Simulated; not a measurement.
# ZrO2 with Ti replacing Zr: Gradients around a point defect

Defect: Ti replacing Zr, neutral cell, 24 atoms; a supercell of ZrO2 (baddeleyite type, P2_1/c) built from an entry of the Crystallography Open Database (COD; perhaps a calculated or model structure), with the ions relaxed around the defect (PBE).

```xyz
24
Lattice="-0.8478 5.2023 5.2552 4.3009 0.0000 5.2552 5.1487 5.2023 0.0000" Properties=species:S:1:pos:R:3 pbc="T T T"
Ti    0.2697    5.4708    6.3290
Zr    5.5488    5.4271    6.3612
Zr    3.4831    2.8019    1.5329
Zr    7.7303    8.0640    6.7585
Zr    3.0270    4.9856    4.1717
Zr    8.2223    4.9919    4.1202
Zr    0.8363    2.3651    3.7307
Zr    5.1204    7.5962    9.0071
O     1.9133    3.9501    2.4977
O     6.1846    9.2211    7.7061
O     1.9058    6.4963    5.4282
O     7.1238    6.5215    5.3839
O     2.4167    1.3024    2.7715
O     6.6933    6.4986    8.0194
O     1.4859    3.8395    5.1219
O     6.6979    3.8599    5.1308
O     0.0862    1.6283    1.7848
O     4.3424    6.8902    7.1105
O     4.7649    4.3259    0.8120
O     3.8591    4.2742    6.0401
O     4.2460    3.4867    3.4401
O     8.5493    8.6819    8.6416
O     4.7563    6.1108    4.4708
O     3.9589    6.0652    9.7532
```

Atom numbers follow the list; atoms alike are taken as one site, whose name carries the number of the first.

The defect sits at fractional position (0.0026, 0.2017, 0.0490).

Computed with an electronic-structure code: DFT, PBE, plane waves and PAW, scalar-relativistic, 420 eV cutoff, Γ-centred 3×3×3 k-points, Fermi–Dirac smearing 0.01 eV.

V_zz is the principal component of the electric field gradient with the largest magnitude, η = (V_xx − V_yy)/V_zz and C_Q = eQV_zz/h.

Moments used: Q(47Ti) = 302.0 mb; Q(17O) = -25.58 mb; Q(91Zr) = -176.0 mb.

The last gradient column comes from a run on the pure host: its own cell of 12 atoms at the same lattice, PBE, 5×5×5 k-points, ions relaxed with PBE. Small differences can come from the two k-meshes. Its pressure is 5 GPa.

Problem. What gradients do the nuclei at and around the defect feel?

Solution. The run is not spin-polarised.

```json
{"site": "Ti", "atoms alike": "1", "distance (Å)": "0.00", "to the next image (Å)": "6.79", "V_zz (10²¹ V/m²)": "3.27", "η": "0.16", "C_Q (MHz)": "23.9", "V_zz (η) in the pure host": "Zr 5.39 (0.13)"}
{"site": "O17", "atoms alike": "1", "distance (Å)": "1.85", "to the next image (Å)": "5.68", "V_zz (10²¹ V/m²)": "2.30", "η": "0.49", "C_Q (MHz)": "-1.42", "V_zz (η) in the pure host": "1.02 (0.80)"}
{"site": "O19", "atoms alike": "1", "distance (Å)": "1.91", "to the next image (Å)": "5.46", "V_zz (10²¹ V/m²)": "2.36", "η": "0.55", "C_Q (MHz)": "-1.46", "V_zz (η) in the pure host": "1.02 (0.80)"}
{"site": "O24", "atoms alike": "1", "distance (Å)": "2.02", "to the next image (Å)": "5.07", "V_zz (10²¹ V/m²)": "2.08", "η": "0.74", "C_Q (MHz)": "-1.29", "V_zz (η) in the pure host": "1.02 (0.80)"}
{"site": "O11", "atoms alike": "1", "distance (Å)": "2.13", "to the next image (Å)": "5.53", "V_zz (10²¹ V/m²)": "1.73", "η": "0.59", "C_Q (MHz)": "-1.07", "V_zz (η) in the pure host": "1.09 (0.74)"}
{"site": "O10", "atoms alike": "1", "distance (Å)": "2.14", "to the next image (Å)": "5.44", "V_zz (10²¹ V/m²)": "-1.83", "η": "0.93", "C_Q (MHz)": "1.13", "V_zz (η) in the pure host": "1.09 (0.74)"}
{"site": "O15", "atoms alike": "1", "distance (Å)": "2.37", "to the next image (Å)": "5.41", "V_zz (10²¹ V/m²)": "1.35", "η": "0.68", "C_Q (MHz)": "-0.834", "V_zz (η) in the pure host": "1.09 (0.74)"}
{"site": "O13", "atoms alike": "1", "distance (Å)": "2.37", "to the next image (Å)": "4.77", "V_zz (10²¹ V/m²)": "1.18", "η": "0.94", "C_Q (MHz)": "-0.732", "V_zz (η) in the pure host": "1.09 (0.74)"}
{"site": "Zr6", "atoms alike": "1", "distance (Å)": "3.26", "to the next image (Å)": "3.65", "V_zz (10²¹ V/m²)": "5.90", "η": "0.23", "C_Q (MHz)": "-25.1", "V_zz (η) in the pure host": "5.39 (0.13)"}
{"site": "Zr8", "atoms alike": "1", "distance (Å)": "3.39", "to the next image (Å)": "4.09", "V_zz (10²¹ V/m²)": "6.75", "η": "0.16", "C_Q (MHz)": "-28.7", "V_zz (η) in the pure host": "5.39 (0.13)"}
{"site": "Zr7", "atoms alike": "1", "distance (Å)": "3.40", "to the next image (Å)": "4.09", "V_zz (10²¹ V/m²)": "5.14", "η": "0.14", "C_Q (MHz)": "-21.9", "V_zz (η) in the pure host": "5.39 (0.13)"}
{"site": "Zr3", "atoms alike": "1", "distance (Å)": "3.50", "to the next image (Å)": "3.88", "V_zz (10²¹ V/m²)": "6.34", "η": "0.27", "C_Q (MHz)": "-27.0", "V_zz (η) in the pure host": "5.39 (0.13)"}
{"site": "Zr4", "atoms alike": "1", "distance (Å)": "3.51", "to the next image (Å)": "3.87", "V_zz (10²¹ V/m²)": "4.81", "η": "0.79", "C_Q (MHz)": "-20.5", "V_zz (η) in the pure host": "5.39 (0.13)"}
{"site": "O14", "atoms alike": "1", "distance (Å)": "4.27", "to the next image (Å)": "4.35", "V_zz (10²¹ V/m²)": "1.02", "η": "0.76", "C_Q (MHz)": "-0.634", "V_zz (η) in the pure host": "1.09 (0.74)"}
{"site": "Zr2", "atoms alike": "1", "distance (Å)": "5.02", "to the next image (Å)": "5.16", "V_zz (10²¹ V/m²)": "5.64", "η": "0.20", "C_Q (MHz)": "-24.0", "V_zz (η) in the pure host": "5.39 (0.13)"}
```

The nearest sites are listed, then the nearest (where missing) and the farthest of each element, and those where the tensor moves most: 15 of 24 sites, with |V_zz| up to 5.05 on the others.

Against the pure host, among the host's own atoms, the gradient tensor moves most on Zr4 at 3.51 Å, by 4.46 along its most changed direction (V_zz from 5.39 to 4.81); on Zr2, the farthest listed (5.02 Å), it moves by 2.02. On O10 the largest value lies along another axis than in the host, so the two V_zz can't be compared directly.

The impurity has 7 O at 1.85–2.37 Å.

The defect repeats with the cell of 24 atoms, so it feels its images. Zr3, Zr4, O14 and Zr2 lie about as near to a second image as to the first, so V_zz and η there (zeros too) aren't those beside a lone defect. Without spin–orbit coupling (the program notes it for Zr) the gradients can shift by some per cent, and by up to a factor of two, as the program warns. Where η is near 1 the sign of V_zz means little.

The relaxation (7 steps) took 4.5 min of wall time (4.5 min of CPU time) and 0.88 GiB at its peak, on 1 thread of Intel Xeon Platinum 8488C (Sapphire Rapids) (x86_64; 2 cores open to the job, memory cap 3.0 GiB, no GPU), a shared host with a load of 0.7 a core.
